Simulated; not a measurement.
Crystal: GeSe.

```
Se Ge
1.0
     0.00000    2.80845    2.80845
     2.80845    0.00000    2.80845
     2.80845    2.80845    0.00000
Se Ge
1 1
Direct
  0.50000 0.50000 0.50000
  0.00000 0.00000 0.00000
```

Measurements of this composition are mostly on another form, of space group No. 62.

Base run:

| Item | Value |
| --- | --- |
| Program | unnamed code |
| Functional | HSE06 |
| Potentials or basis | built-in PAW |
| Cutoff | 420 eV (not typed: the program's choice for these potentials) |
| k mesh | 6 × 6 × 6 |
| Occupations | fermi-dirac, width 0.05 eV |
| Spin | no spin polarisation |

Its results: band gap on the k mesh 0.14 eV, direct; pressure 0.1 GPa.

Question: The run is repeated on the same cell with these changes: functional from HSE06 to PBE0. What comes out?

Answer: Band gap on the k mesh 0.68 eV, direct; pressure 0.4 GPa.

Caveats: the PAW data sets come from PBE, with cores solved anew for the run's functional, which leaves a small shift of forces and pressure; the thresholds are loose for stress.

Wall times with 2 atoms in the input: PBE0 single point, 15 s; HSE06 band structure, 65 s. They ran on one NVIDIA H100 GPU, with 2 threads of AMD EPYC 7R13 (Zen 3). The times give a sense of scale, and aren't a controlled comparison. The hosts were shared with other jobs. The program was a development build.
